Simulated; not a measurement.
AgBr with a Ag vacancy: Gradients around a point defect

Defect: a Ag vacancy, cell charge -1, 53 atoms; a supercell of AgBr (rock salt type, Fm-3m) built from a computed structure from the Materials Project (it need not be an observed phase), with all atoms left at the host's positions.

```
Ag Br
1.0
     0.00000    8.67651    8.67651
     8.67651    0.00000    8.67651
     8.67651    8.67651    0.00000
Ag Br
26 27
Direct
  0.00000 0.00000 0.33333
  0.00000 0.00000 0.66667
  0.00000 0.33333 0.00000
  0.00000 0.33333 0.33333
  0.00000 0.33333 0.66667
  0.00000 0.66667 0.00000
  0.00000 0.66667 0.33333
  0.00000 0.66667 0.66667
  0.33333 0.00000 0.00000
  0.33333 0.00000 0.33333
  0.33333 0.00000 0.66667
  0.33333 0.33333 0.00000
  0.33333 0.33333 0.33333
  0.33333 0.33333 0.66667
  0.33333 0.66667 0.00000
  0.33333 0.66667 0.33333
  0.33333 0.66667 0.66667
  0.66667 0.00000 0.00000
  0.66667 0.00000 0.33333
  0.66667 0.00000 0.66667
  0.66667 0.33333 0.00000
  0.66667 0.33333 0.33333
  0.66667 0.33333 0.66667
  0.66667 0.66667 0.00000
  0.66667 0.66667 0.33333
  0.66667 0.66667 0.66667
  0.16667 0.16667 0.16667
  0.16667 0.16667 0.50000
  0.16667 0.16667 0.83333
  0.16667 0.50000 0.16667
  0.16667 0.50000 0.50000
  0.16667 0.50000 0.83333
  0.16667 0.83333 0.16667
  0.16667 0.83333 0.50000
  0.16667 0.83333 0.83333
  0.50000 0.16667 0.16667
  0.50000 0.16667 0.50000
  0.50000 0.16667 0.83333
  0.50000 0.50000 0.16667
  0.50000 0.50000 0.50000
  0.50000 0.50000 0.83333
  0.50000 0.83333 0.16667
  0.50000 0.83333 0.50000
  0.50000 0.83333 0.83333
  0.83333 0.16667 0.16667
  0.83333 0.16667 0.50000
  0.83333 0.16667 0.83333
  0.83333 0.50000 0.16667
  0.83333 0.50000 0.50000
  0.83333 0.50000 0.83333
  0.83333 0.83333 0.16667
  0.83333 0.83333 0.50000
  0.83333 0.83333 0.83333
```

Atom numbers follow the list; atoms alike are taken as one site, whose name carries the number of the first.

The vacancy sits at fractional position (0.0000, 0.0000, 0.0000).

The numbers come from a DFT calculation (PBE, plane waves and PAW, scalar-relativistic, 420 eV cutoff, Γ-centred 2×2×2 k-points, Fermi–Dirac smearing 0.01 eV, cell charge -1).

V_zz is the principal component of the electric field gradient with the largest magnitude, η = (V_xx − V_yy)/V_zz and C_Q = eQV_zz/h.

Moments used: Q(79Br) = 308.7 mb. A dash for C_Q marks nuclei without such a moment.

Question: List the sites by distance from the defect with their parameters.

Answer: The run is not spin-polarised.

```
site  atoms alike  distance (Å)  V_zz (10²¹ V/m²)     η  C_Q (MHz)
Br29            6          2.89            -10.48  0.00      -78.2
 Ag1           12          4.09              0.62  0.07          –
Br27            8          5.01             -0.55  0.00      -4.12
Ag14            6          5.78             -1.13  0.00          –
Br31           12          6.47             -1.23  0.39      -9.15
 Ag4            8          7.08            -0.020  0.00          –
Br40            1          8.68              0.00     –          0
```

In the pure host every site is cubic and has no gradient, so all of these come from the defect and its images; values under about 0.05 can also be numerical noise.

The defect repeats with the cell of 53 atoms, so it feels its images. Br31, Ag4 and Br40 lie about as near to a second image as to the first, so V_zz and η there (zeros too) aren't those beside a lone defect. A uniform background compensates the cell's charge. Without spin–orbit coupling (the program notes it for Ag) the gradients can shift by some per cent, and by up to a factor of two as the program warns. With a gap of 0.8 eV on this mesh, small gradients can still move by 0.1 × 10²¹ V/m² or more as the k-mesh gets denser. The neighbours have not yet relaxed around the defect (largest force 0.20 eV/Å), so a real crystal will differ.

The run took 79 s of wall time (5.1 min of CPU time) and 6.3 GiB at its peak, on 4 threads of Arm Neoverse V1 (aarch64; 8 cores open to the job, memory cap 8.0 GiB, no GPU), a shared host with a load of 0.8 a core.
